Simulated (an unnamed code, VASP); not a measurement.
# InAs: VASP beside the unnamed code

Wanted: the spread between two codes on one cell, functional and k mesh. The cell is taken from a series of runs on this material, whose earlier steps may have relaxed, scaled, displaced or heated it; both programs get it as it stands.

Calculated with the unnamed code; plane waves, with VASP 6.6.1 beside it; LDA.

### 1. Set-up

Symmetry: I-4m2, No. 119, tetragonal system. Conventional cell: a = 4.216 Å, b = 4.216 Å, c = 6.207 Å, α = 90.00°, β = 90.00°, γ = 90.00°. As has 4 In at 2.62 Å nearest. Nearest to In lie 4 As at 2.62 Å. Farther neighbours are not listed.

Structure file:

```cif
data_structure
_symmetry_space_group_name_H-M 'I-4m2'
_symmetry_Int_Tables_number 119
_cell_length_a 4.2161
_cell_length_b 4.2161
_cell_length_c 6.2066
_cell_angle_alpha 90.000
_cell_angle_beta 90.000
_cell_angle_gamma 90.000
_cell_volume 110.33
loop_
_atom_site_label
_atom_site_type_symbol
_atom_site_symmetry_multiplicity
_atom_site_Wyckoff_symbol
_atom_site_fract_x
_atom_site_fract_y
_atom_site_fract_z
_atom_site_occupancy
As1 As 2 c 0.00000 0.50000 0.25000 1
In1 In 2 a 0.00000 0.00000 0.00000 1
```

### 2. The unnamed code: zone-centre phonons, LDA

The unnamed code runs on its PAW soft_1 files.

Second derivatives magnify differences that forces hide, and they need a tight electronic threshold.

The input, input.yaml:

```yaml
crystal:
  lattice:
    - [0.0, 2.9812325646, 3.1032990095]
    - [2.9812325646, 0.0, 3.1032990095]
    - [2.9812325646, 2.9812325646, 0.0]
  atoms:
    - { symbol: As, position: [0.75, 0.75, 0.75] }
    - { symbol: In, position: [0.0, 0.0, 0.0] }
kpoints:
  mp_grid: { grid: [12, 12, 12] }
hamiltonian:
  xc: lda
  pseudopotentials: { kind: paw, paw: { folder: soft_1 }, xc_functional: pbe }
scf:
  occupations: { method: methfessel_paxton, width: 0.2 }
output:
  eigenvalues: true
phonons:
  method: dfpt
```

Launch:

```
$ dft run input.yaml --threads 4 --pin off --max-ram 10240MiB --backend cpu --events-out ev --progress --plain --runs-dir out
```

Numbers of over 12 decimals in the logs are rounded to 6 here.

The log of the run:

```text
zone centre: on kpoints.mp_grid the ground state, and the responses unless they are solved on pairs of k-points, stand on 280 of the mesh's 1728 k-points, reduced under 4 symmetry operations, with k and −k counted as one. Each operation leaves every solved displacement unchanged or reverses it
Engine: dft, x86_64-unknown-linux-gnu
Pseudopotentials: kind: paw
Pseudopotential: As, paw, valence charge 15, recommended cutoff 420 eV (normal), soft_1/As.paw
Pseudopotential: In, paw, valence charge 13, recommended cutoff 420 eV (normal), soft_1/In.paw
Functional definition: SPW92
  exchange = slater_x
  correlation = pw_c
Crystal: 2 atoms, lattice volume = 55.163 Å³
Basis set: ecut = 420 eV, 1079 PW (Γ), exchange–correlation on 60×60×60 points (8 copies of the dense FFT grid, shifted against one another)
Bands: 18, of which v1, the nominal top of the filled ones, is band 14 counted from 1 (13 counted from 0)
Symmetry: 8 space group operations
k-points: 280 of 1728 (irreducible under 4 space group operations, time reversal used)
Non-local potential: As, projectors of the file, l = 0: 2, l = 1: 2, l = 2: 3, l = 3: 1
Non-local potential: In, projectors of the file, l = 0: 2, l = 1: 2, l = 2: 2, l = 3: 1
PAW form: soft (Blöchl's): semilocal exchange-correlation on the pseudo side does not see the compensation charge
PAW frozen core: As, regenerated for the run's functional, and the local potential with it (the file was generated under x = pbe(κ = 0.804, μ = 0.219515), c = pbe(β = 0.066725))
PAW frozen core: In, regenerated for the run's functional, and the local potential with it (the file was generated under x = pbe(κ = 0.804, μ = 0.219515), c = pbe(β = 0.066725))
PAW one-centre angular grid: As, 590 points (default); XC on 64 Gauss nodes
PAW one-centre angular grid: In, 590 points (default); XC on 64 Gauss nodes
Initial density: superposition of atomic densities (chi_scale 0.1, normalization cell, long waves kept (reshape's long-wave potential 0.00 eV rms))
Initial wavefunctions: pseudopotential atomic-orbital guess
Functional: x = slater, c = lda
SCF iter   1: F=—  HF=-10231.420756 eV  |F-HF|=—  |Δ(HF+E_count)|=         —  Δρ=2.78e-2  dr2=3.79e-1  ethr=3.10e-3  ⟨swp⟩=5.2  Hψ=25644  notcnv=0
preconditioner: auto → none  [insulator: Δε(μ)=0.719 eV  Ē_g=14.667 eV  σ=0.200 eV  W_gap=0.55  n_scr=14 (ndim 8)  ℏωp=21.2 eV  f_vac=0.007  D(μ)=0.04/eV (n_scr^D=0)  ε∞_Penn≈3.1]
SCF iter   2: F=—  HF=-10231.312158 eV  |F-HF|=—  |Δ(HF+E_count)|=   1.09e-1  S|Δr|=    0.00e0  Δρ=1.23e-2  dr2=6.20e-2  ethr=1.35e-3  ⟨swp⟩=2.0  Hψ=8341  notcnv=0
SCF iter   3: F=—  HF=-10231.297454 eV  |F-HF|=—  |Δ(HF+E_count)|=   1.47e-2  S|Δr|=    0.00e0  Δρ=2.46e-3  dr2=7.46e-3  ethr=2.21e-4  ⟨swp⟩=2.7  Hψ=9140  notcnv=0
SCF iter   4: F=—  HF=-10231.294349 eV  |F-HF|=—  |Δ(HF+E_count)|=   3.11e-3  S|Δr|=    0.00e0  Δρ=6.44e-4  dr2=1.10e-4  ethr=2.67e-5  ⟨swp⟩=2.0  Hψ=8961  notcnv=0
SCF iter   5: F=—  HF=-10231.294375 eV  |F-HF|=—  |Δ(HF+E_count)|=   2.64e-5  S|Δr|=    0.00e0  Δρ=1.68e-4  dr2=5.32e-6  ethr=3.91e-7  ⟨swp⟩=3.0  Hψ=8944  notcnv=0
SCF iter   6: F=—  HF=-10231.294380 eV  |F-HF|=—  |Δ(HF+E_count)|=   4.54e-6  S|Δr|=    0.00e0  Δρ=1.12e-5  dr2=2.77e-8  ethr=1.90e-8  ⟨swp⟩=2.0  Hψ=8911  notcnv=0
SCF iter   7: F=—  HF=-10231.294379 eV  |F-HF|=—  |Δ(HF+E_count)|=   1.57e-7  S|Δr|=    0.00e0  Δρ=4.28e-6  dr2=9.15e-9  ethr=9.90e-11  ⟨swp⟩=2.0  Hψ=8961  notcnv=0
SCF iter   8: F=—  HF=-10231.294379 eV  |F-HF|=—  |Δ(HF+E_count)|=   6.72e-9  S|Δr|=    0.00e0  Δρ=5.65e-7  dr2=7.39e-11  ethr=3.27e-11  ⟨swp⟩=2.0  Hψ=8961  notcnv=0
SCF iter   9: F=-10231.294379 eV  HF=-10231.294379 eV  |F-HF|=0.00e0  |Δ(HF+E_count)|=  3.64e-12  S|Δr|=    0.00e0  Δρ=8.09e-8  dr2=1.52e-12  ethr=1.00e-12  ⟨swp⟩=5.2  Hψ=20535  notcnv=0
SCF 1 converged in 9 iterations: F = -10231.294379 eV  dr2 = 1.52e-12
  greatest PAW one-centre occupation: 0.999 electrons in one spin orbital (limit 2), on the As atom at site 0 (counted from 0), in its partial waves of l = 2
DFPT response loops at Γ: preconditioner auto → Kerker (q_TF=auto, 2.437 Å⁻¹) (partly filled bands, converged f_vac=0.087); β = 1.00, the filter's whole step (`scf.mixing.beta` (0.50) is not read by the response loops under this deck's `scf.mixing.preconditioner`; to damp them name `kerker` or `kerker_dos`, under which they read `scf.mixing.beta`, and type it under 1.00, their step now; both keys bind the ground state too); Broyden in place of MSR1
SCF converged after 9 iterations
Stability not checked: this state was not tested for a lower state beside it, because cold or Methfessel-Paxton smearing, or corrected tetrahedra, fill the levels in a way that the test cannot read (fill_not_monotonic; see scf.lower_state_search)
Free energy (F): -10231.294379 eV
Harris-Foulkes:  -10231.294379 eV  (|F-HF|=0.00e0)
Internal energy: -10231.294810 eV  (E = F + TS)
E sigma→0 (E₀):  -10231.294487 eV
Entropy (-TS):   0.000431 eV (0.215 meV/atom)
Fermi energy:    7.467506 eV
Step filling:    the computed levels leave a gap of 0.0000 eV = 0.0 smearing widths at the electron count; against every level under it full and every level over it empty, smearing changes F+E_penalty+E_count by +0.122 meV and its σ→0 estimate by +0.014 meV
--- Per-component energies (eV) ---
  E_band       = -326.539196
  E_kinetic    = 318.312310
  E_local      = -3482.089013  (includes V_loc(G=0)·N_el)
  E_nonlocal   = -59.476676
  E_hartree    = 1729.273829
  E_xc         = -212.264287
  E_vxc        = -164.587664  (∫ρ·V_xc dr)
  E_paw        = -6001.823631  (= ΣΔE_a)
  E_vpaw       = -397.245886  (= ΣTr[D̂ρ^β])
  E_aug_tail   = 0.000081  (compensation charges beyond the density's cutoff)
  E_ewald      = -2525.587186
  E_core_change = 2.359764  (= ΣΔE_core)
  E_smearing   = 0.000431  (= −TS)
  E_closure    = 0.000000  (closes the sum)
  Σ components = -10231.294379   (vs F -10231.294379, Δ=0.00e0)
--- Band table (eV; the first three rows and the last of 280) ---
  k-point 0: bands = [... 10 lower, -4.5602, 6.9487, 7.2467, 7.4554, 7.4554, 11.2048, 11.2048, 11.2889]
  k-point 1: bands = [... 10 lower, -4.4868, 5.9960, 7.2166, 7.3685, 8.0863, 11.2077, 11.3444, 11.4326]
  k-point 2: bands = [... 10 lower, -4.2750, 4.7826, 6.9793, 7.1578, 8.4848, 11.4862, 11.6735, 11.7935]
  k-point 279: bands = [... 10 lower, -2.6172, 1.3051, 5.1940, 5.1940, 8.9484, 9.5811, 16.1536, 16.5257]
--- Phonons (Γ-DFPT): 4 representative perturbations + reference, on 280 of 1728 k-points (Σ response iterations 12) ---
  k mesh reduced under 4 symmetry operations, with k and −k counted as one. Each operation leaves every solved displacement unchanged or reverses it
  ASR residual: 1.076e-4 → 0.000e0 eV/Å²; symmetrization residual: 1.971e-5 eV/Å²
  ASR residual per site (eV/Å²): 3.33e-5 1.08e-4
  Γ frequencies (cm⁻¹): 0.00 0.00 0.00 210.78 210.78 212.66
  non-analytic LO–TO correction: not included (Born effective charges unavailable; polar crystals: no LO–TO splitting at Γ)
```

Elapsed: 1.7 min, on 4 threads of Intel Xeon at 2.50GHz (Skylake/Cascade Lake), shared host; peak memory 1 GiB.

(Continued in part 2 of 2.)

[Lines on the potential files, build, host, timing and source positions are cut from VASP's logs without a mark.]

[Logs are printed without paths, hosts, clocks, repeated set-up lines and the standing remarks that a program may print on its own settings, such as how far it seeks lower states.]

[Hosts, paths, dates, database ids (printed as entryN), source tags and the programs' standing remarks are cut or masked in the printed files.]

[VASP runs that did not converge can be left out without a line of their own.]
